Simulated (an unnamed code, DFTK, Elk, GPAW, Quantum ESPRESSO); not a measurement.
# HgTe: energy against volume and a worked fit

```yaml
crystal:
  lattice:
    - [0.00000, 3.21450, 3.21450]
    - [3.21450, 0.00000, 3.21450]
    - [3.21450, 3.21450, 0.00000]
  atoms:
    - { symbol: Hg, position: [0.00000, 0.00000, 0.00000] }
    - { symbol: Te, position: [0.75000, 0.75000, 0.75000] }
```

The cell was scaled at fixed shape and fractions and run with Quantum ESPRESSO, GBRV 1.5 PBEsol, cutoff 612 eV; PBEsol, k mesh 7 × 7 × 7 on the cell of 2 atoms, fermi-dirac occupations of 0.05 eV, no spin polarisation, no spin-orbit coupling. Energies are those that the program minimises, any entropy of the smearing included. For a metal such a mesh isn't converged to the digits shown.

```tsv
V (Å³/atom)	energy over the lowest row (meV/atom)
31.2225	59.99
31.8868	37.91
32.5512	21.47
33.2155	10.03
33.8798	?
34.5441	0.00
35.2084	0.46
```

Question: Fit the third-order Birch-Murnaghan form, give V0, B0 and B′, and predict the energy left open.

Answer: With y = (V0/V)^(2/3), E = E0 + (9 V0 B0/16) [(y - 1)³ B′ + (y - 1)² (6 - 4y)]. Least squares through the rows shown give V0 = 34.7807 Å³/atom, E0 = -0.22 meV, B0 = 42.40 GPa (1 eV/Å³ = 160.218 GPa) and B′ = 5.20, with a largest miss of 0.00 meV. At V = 33.8798 the form with these constants gives 3.04 meV; the run gave 3.04 meV an atom. Other set-ups at this level, from all their volumes (Å³/atom, GPa): DFTK, PseudoDojo SR PBEsol 0.4.1 standard (PBEsol): V0 34.549, B0 42.16; Elk, all-electron APW+lo, large basis: V0 34.535, B0 42.03; GPAW, PAW data sets generated for this functional: V0 34.498, B0 42.15; the unnamed code, all-electron LAPW, scalar-relativistic: V0 34.508, B0 42.09.

The fit describes a soft zinc-blende lattice whose energy rises faster on compression than on expansion. The low stiffness, 42.40 GPa, follows from long, polar Hg-Te bonds in an open tetrahedral network: the relativistically contracted Hg 6s shell bonds weakly, while overlap repulsion, including that of the filled 5d shell, steepens the compressed side. Recovering the omitted energy confirms a smooth curve, but as an interpolation it says little about expanded volumes, where only one row lies beyond the minimum.

The fitted volume, 34.7807 Å³/atom, lies above all four other results, which agree closely among themselves, including the all-electron ones. The offset therefore probably comes from the pseudopotentials, perhaps the one for Hg. Every set-up also gives a larger volume than experiment, which suggests a slight underbinding by the functional itself. Because HgTe leaves the zinc-blende structure under modest pressure, the most compressed rows probably describe a metastable branch, and the smooth fit is no evidence of phase stability there.

Wall times with 2 atoms in the input: PBEsol equation of state in the unnamed code, 2.5 min on one thread. Each time covers all that its run computed. The hosts were shared, so the times are rough. The unnamed code was a development build. Quantum ESPRESSO was version 7.5.
